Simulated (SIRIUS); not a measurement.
**PrBi under changes of volume**

One of the cells (34.181 Å³/atom); the others are scaled copies at fixed shape and fractional positions:

```
Bi Pr
1.0
     0.00000    3.24535    3.24535
     3.24535    0.00000    3.24535
     3.24535    3.24535    0.00000
Bi Pr
1 1
Cartesian
  3.2454 3.2454 3.2454
  0.0000 0.0000 0.0000
```

- Program: SIRIUS 7.12.0
- Functional: PBE
- Potentials or basis: all-electron FP-LAPW
- Cutoff: 168 eV
- Basis: apw+lo standard
- k mesh: 7 × 7 × 7
- Occupations: fermi-dirac, width 0.05 eV
- Spin: collinear spin, ferromagnetic start
- Starting moments: [0.0, 2.0] μB

| volume (Å³/atom) | energy over the lowest point (meV/atom) | moment (μB per cell) |
| --- | --- | --- |
| 31.500 | ? | ? |
| 32.170 | 25.65 | 2.00 |
| 32.841 | 12.96 | 2.01 |
| 34.181 | 0.28 | 2.02 |
| 34.851 | 0.00 | 2.03 |
| 35.521 | 2.53 | 2.03 |

Q: What does the run at 31.500 Å³/atom give?

A: Energy over the lowest point 43.65 meV/atom; moment 1.99 μB per cell.

Worked out: A Birch-Murnaghan fit of order 3 (a polynomial in V^(-2/3)) to the other rows has its minimum at 34.62 Å³/atom with B0 = V·E''(V) = 42 GPa and B' = 4.3. It gives 43.43 meV/atom at 31.500 Å³/atom, against the run's 43.65. A straight line through the other rows of the moment, of slope 0.0092 μB per Å³/atom, extrapolates to 2.00 μB, against the run's 1.99.

Energies are extrapolated to zero smearing.

Caveats: the magnetic or orbital state may not be the lowest; without U or exact exchange the f levels are misplaced, which can close gaps and shift moments and volumes.

Timing: 6 timed runs behind this (PBE equation of state; inputs of 2 atoms) took 5.5 to 8.2 min of wall time each (median 7.4 min), on one thread of Intel Xeon Platinum 8259CL (Skylake/Cascade Lake). The hosts were shared with other jobs.
